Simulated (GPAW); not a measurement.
Runs of GPAW 26.7.0 on TaAl3. It takes space group I4/mmm (No. 139, tetragonal). Conventional cell: a = 3.841 Å, b = 3.841 Å, c = 8.540 Å, α = 90.00°, β = 90.00°, γ = 90.00°. Ta (site symmetry 4/mmm) is surrounded by 12 Al at 2.72 to 2.87 Å. Al (site symmetry -4m2) has 8 Al at 2.72 to 2.87 Å and 4 Ta at 2.87 Å as nearest neighbours. Al (site symmetry 4/mmm) has 4 Ta at 2.72 Å and 8 Al at 2.87 Å as nearest neighbours. 

| task | level | potentials or basis | k mesh | ranks | band path | band points | pressure (GPa) | V0 of scaled cells (Å³/atom) | B0 (GPa) |
| --- | --- | --- | --- | --- | --- | --- | --- | --- | --- |
| equation of state | PBEsol | PAW data sets generated in the run's folder for this functional, pw | 10 × 10 × 10 | 4 | - | - | - | 15.63 | (a) |
| equation of state | LDA | the program's PAW data sets (release 1.2.1) made for this functional, pw | 7 × 7 × 7 | - | - | - | - | 15.24 | (b) |
| band structure | PBEsol | PAW data sets generated in the run's folder for this functional, pw | 7 × 7 × 7 | - | GXYSGZS1NPY1Z,XP | 80 | -1.1 | - | - |
| band structure | LDA | the program's PAW data sets (release 1.2.1) made for this functional, pw | 7 × 7 × 7 | - | GXYSGZS1NPY1Z,XP | 80 | -4.5 | - | - |
| single point | PBEsol | PAW data sets generated in the run's folder for this functional, pw | 10 × 10 × 10 | - | - | - | -1.1 | - | - |

Alike in all rows: no spin polarisation; cell as given; cutoff (eV) 600; smearing fermi-dirac 0.05 eV.

Question: Estimate the missing entries.

Answer: (a) 139; (b) 145.

Caveats: the cell was scaled at fixed shape and fractional positions, which overstates the stiffness of a crystal with free parameters, most of all of layers and chains (some runs).

Not every run made on this cell is shown here.

Wall time of the runs with 4 atoms in the input: LDA band structure, 2.4 min on one thread; PBEsol band structure, 2.5 min on one thread; PBEsol single point, 2.6 min on one thread; PBEsol equation of state, 3.5 min on 4 MPI ranks; LDA equation of state, 6.6 min on one thread. They ran on Arm Neoverse V1 or Arm Neoverse V2. This isn't a like-for-like benchmark. The hosts were shared, so the times are rough.
